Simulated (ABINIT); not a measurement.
TaF3 in ABINIT: the effect of strain

The system is TaF3.

```
Ta F
1.0
     3.90120    0.00000    0.00000
     0.00000    3.90120    0.00000
     0.00000    0.00000    3.90120
Ta F
1 3
Direct
  0.00000 0.00000 0.00000
  0.00000 0.00000 0.50000
  0.00000 0.50000 0.00000
  0.50000 0.00000 0.00000
```

The cell isn't the ideal one: uniaxial strain of 0 %.

Alike in all runs:

| Item | Value |
| --- | --- |
| Program | ABINIT 10.8.3 (patched build) |
| Task | single point |
| Functional | PBE |
| Potentials or basis | JTH PAW PBE v2.0 |
| Cutoff | 626 eV |
| k mesh | 7 × 7 × 7 |
| Occupations | fermi-dirac, width 0.05 eV |
| Spin | no spin polarisation |
| Fine-grid cutoff | 1224.51 eV |

| strain | pressure (GPa) |
| --- | --- |
| uniaxial 0 per cent | ? |
| uniaxial minus 4 per cent | 35.2 |
| uniaxial minus 2 per cent | 29.7 |
| uniaxial minus 1 per cent | 27.3 |
| uniaxial 1 per cent | 23.1 |
| uniaxial 2 per cent | 21.2 |
| uniaxial 4 per cent | 17.9 |

Problem. What does the run with strain uniaxial 0 per cent give?

Solution. Pressure 25.1 GPa.

Caveats: the atomic spheres overlap.

Cost: 7 timed runs behind this (PBE single point; inputs of 4 atoms) took 60 to 88 s of wall time each (median 84 s), on one thread of Arm Neoverse V1. Launch command: `abinit run.abi > log 2>&1`. The hosts were shared, so the times are rough.
